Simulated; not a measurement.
**SiO2 with Sb replacing Si — gradients around a point defect**

Defect: Sb replacing Si, cell charge +1, 54 atoms; a supercell of SiO2 (quartz type, P3_121) built from a structure deposited in the COD, with the ions relaxed around the defect (PBE).

```xyz
54
Lattice="7.3737 4.2572 0.0000 -7.3737 4.2572 0.0000 0.0000 0.0000 10.8182" Properties=species:S:1:pos:R:3 pbc="T T T"
Sb   -4.6863    4.2572    1.8030
Si   -4.7474    4.2572    7.2121
Si    0.1638    4.2572    1.8030
Si    0.1590    4.2572    7.2121
Si    5.1046    4.2572    1.8030
Si    5.1302    4.2572    7.2121
Si   -1.3233    2.2748    3.5915
Si   -1.3349    2.2869    8.9493
Si    3.6228    2.4211    3.7101
Si    3.6139    2.2919    9.0096
Si    1.0970    6.4353    3.6874
Si    1.1197    6.5375    9.0155
Si    1.0970    2.0791   -0.0814
Si    1.1197    1.9770    5.4088
Si   -1.3233    6.2396    0.0145
Si   -1.3349    6.2275    5.4750
Si    3.6228    6.0934   -0.1040
Si    3.6139    6.2225    5.4146
O    -0.3605    1.7315    4.7845
O    -0.3963    1.8242   10.1957
O    -2.8600    6.0968    4.9249
O    -2.8307    6.0051   10.2473
O     2.1154    5.9264    4.8343
O     2.0765    6.0192   10.2541
O     1.1229    3.0759    1.2016
O     1.1052    3.0946    6.5891
O    -1.3312    7.3127    1.2473
O    -1.2762    7.3382    6.6521
O    -3.5606    2.9105    1.1674
O    -3.8027    3.0926    6.5830
O    -0.7751    3.6905    3.0035
O    -0.8095    3.7105    8.4002
O     4.1544    3.8017    3.0597
O     4.1868    3.6891    8.4146
O    -5.8013    3.6982    3.2020
O    -5.6880    3.6702    8.4063
O    -5.8013    4.8162    0.4041
O    -5.6880    4.8442    6.0179
O    -0.7751    4.8239    0.6026
O    -0.8095    4.8039    6.0241
O     4.1544    4.7127    0.5463
O     4.1868    4.8253    6.0097
O     2.0765    2.4953    4.1702
O     2.1154    2.5880    9.5900
O    -0.3963    6.6902    4.2285
O    -0.3605    6.7830    9.6398
O    -2.8307    2.5093    4.1769
O    -2.8600    2.4176    9.4994
O    -3.5606    5.6039    2.4387
O    -3.8027    5.4218    7.8413
O     1.1229    5.4386    2.4045
O     1.1052    5.4198    7.8351
O    -1.3312    1.2018    2.3588
O    -1.2762    1.1763    7.7721
```

Atom numbers follow the list; atoms alike are taken as one site, whose name carries the number of the first.

The defect sits at fractional position (0.1822, 0.8178, 0.1667).

All values are calculated (DFT, PBE, plane waves and PAW, scalar-relativistic, 420 eV cutoff, Γ-centred 3×3×2 k-points, Fermi–Dirac smearing 0.01 eV, cell charge +1), not measured.

C_Q = eQV_zz/h, which is 24.18 MHz for Q = 1 b and V_zz = 10²¹ V/m²; η = (V_xx − V_yy)/V_zz.

Moments used: Q(121Sb) = -543.0 mb; Q(17O) = -25.58 mb. A dash for C_Q marks nuclei without such a moment.

The last gradient column comes from a run on the pure host: its own cell of 9 atoms at the same lattice, PBE, 6×6×5 k-points, ions relaxed with PBE. Small differences can come from the two k-meshes.

Question: What gradients do the nuclei at and around the defect feel?

Answer: The run is not spin-polarised.

```csv
site,atoms alike,distance (Å),V_zz (10²¹ V/m²),η,C_Q (MHz),V_zz (η) in the pure host
Sb,1,0.00,2.15,0.38,-28.3,Si 0.63 (0.56)
O29,2,1.87,13.20,0.44,-8.16,9.34 (0.25)
O35,2,1.87,12.84,0.49,-7.94,9.34 (0.25)
Si9,2,3.22,2.88,0.41,–,0.63 (0.56)
Si11,2,3.23,2.32,0.32,–,0.63 (0.56)
O22,2,3.48,9.21,0.39,-5.70,9.34 (0.25)
O28,2,6.37,8.85,0.31,-5.47,9.34 (0.25)
Si6,1,7.30,-0.65,0.31,–,0.63 (0.56)
```

The nearest sites are listed, then the nearest (where missing) and the farthest of each element: 8 of 30 sites, with |V_zz| up to 9.59 on the others.

Against the pure host, among the host's own atoms, the gradient tensor moves most on O35 at 1.87 Å, by 5.69 along its most changed direction (V_zz from 9.34 to 12.84); on Si6, the farthest listed (7.30 Å), it moves by 0.43. On Si9, Si11 and Si6 the largest value lies along another axis than in the host, so the two V_zz can't be compared directly.

The impurity has 4 O at 1.87 Å.

The defect repeats with the cell of 54 atoms, so it feels its images. O28 and Si6 lie about as near to a second image as to the first, so V_zz and η there (zeros too) aren't those beside a lone defect. The relaxation keeps the site symmetry 2 of the start, so the impurity can move only along its axis; a start off the site could end lower. A uniform background compensates the cell's charge. Without spin–orbit coupling (the program notes it for Sb) the gradients can shift by some per cent, and by up to a factor of two, as the program warns. With these PAW files V_zz is typically within 2 to 3 % of all-electron values, but misses above 10 % occur on Sb.

The relaxation (7 steps) took 14 min of wall time (14 min of CPU time) and 1.8 GiB at its peak, on 1 thread of Arm Neoverse V2 (aarch64; 8 cores open to the job, memory cap 3.0 GiB, no GPU), a shared host with a load of 0.5 a core.
